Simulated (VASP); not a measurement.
A run of VASP 6.6.1 is set up as follows.

Contents of INCAR:

```
PREC = Accurate ; ENCUT = 600
EDIFF = 1E-7 ; ISMEAR = 1
SIGMA = 0.1 ; LREAL = F
LASPH = T ; NELM = 80
ALGO = Normal ; ISIF = 3
LWAVE = F ; LCHARG = F
GGA = PS ; IBRION = 2
NSW = 90 ; EDIFFG = -0.005
KPAR = 2
```

Contents of KPOINTS:

```
Automatic mesh
0
Gamma
  10 10 8
```

Contents of POSCAR:

```
Te2Au                                   
1.0
    3.5984642443     -2.0776789216     -0.0027557978
    3.5984642443      2.0776789216     -0.0027557978
   -0.0070348375      0.0000000000      5.0784095017
  Te              Au            
     2     1
Direct
     0.6688944012830751    0.6688944012830751    0.2891962403269829
     0.3311055987169247    0.3311055987169247    0.7108037596730169
     0.0000000000000000    0.0000000000000000    0.0000000000000000
```

Potentials or basis: VASP PAW PBE potentials, release 64 (Te, Au).

Command:

```sh
$ cat potpaw_PBE.64/Te/POTCAR potpaw_PBE.64/Au/POTCAR > POTCAR
$ mpirun -np 2 vasp_std > vasp.out
```

(1) Predict the band gap on the k mesh.

(2) What does it give for the space group after relaxing (to 0.05 Å)?

(3) What does it give for the relaxed volume?

Results:

(1) none (metal or under the smearing width).

(2) P-3m1 (No. 164).

(3) 25.32 Å³/atom.

Caveat: the PAW data sets were made with another functional, which shifts forces and pressure a little.

Cost: the PBEsol cell relaxation behind this (3 atoms in its input) needed 8.3 min of wall time on 2 MPI ranks of Intel Xeon Platinum 8488C (Sapphire Rapids). The host was shared with other jobs, which can slow a run.
